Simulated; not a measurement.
**ZnS: a jump of F**

All numbers below come from DFT PBE, scalar-relativistic, plane waves, PAW. (420 eV cutoff, 2×2×2 k-mesh, Gaussian smearing of 0.02 eV, no spin polarisation)

Host crystal, relaxed:

```
Zn S
1.0
     3.84407    0.00000    0.00000
    -1.92203    3.32906    0.00000
     0.00000    0.00000    6.30464
Zn S
2 2
Direct
  0.33333 0.66667 0.00027
  0.66667 0.33333 0.50027
  0.33333 0.66667 0.37473
  0.66667 0.33333 0.87473
```

In a supercell of 12 host sites with charge -1, interstitial F hops to an equivalent place, moving 3.15 Å between the relaxed ends. Climbing-image nudged elastic band at fixed cell with images 0 (start) to 6 (end), the path measured over all atoms, converged to 0.05 eV/Å; the order of the saddle wasn't checked, and the small cell leaves errors of about a tenth of an eV.

Supercell rows in host cell vectors: 0 0 1; -2 -1 0; 1 -1 0. F was set at (0.000, 0.000, 0.429) of the host cell.

At the relaxed start F has 3 Zn at 2.16 Å, 3 S at 2.80 Å.

Q: How high is the barrier, and where does the atom pass?

A: 0.90 eV at image 3, where F has 3 Zn at 2.15 Å, 3 S at 2.56 Å.

Cost: 1 run of about 3.4 core-minutes, on Arm Neoverse V1 (shared hosts).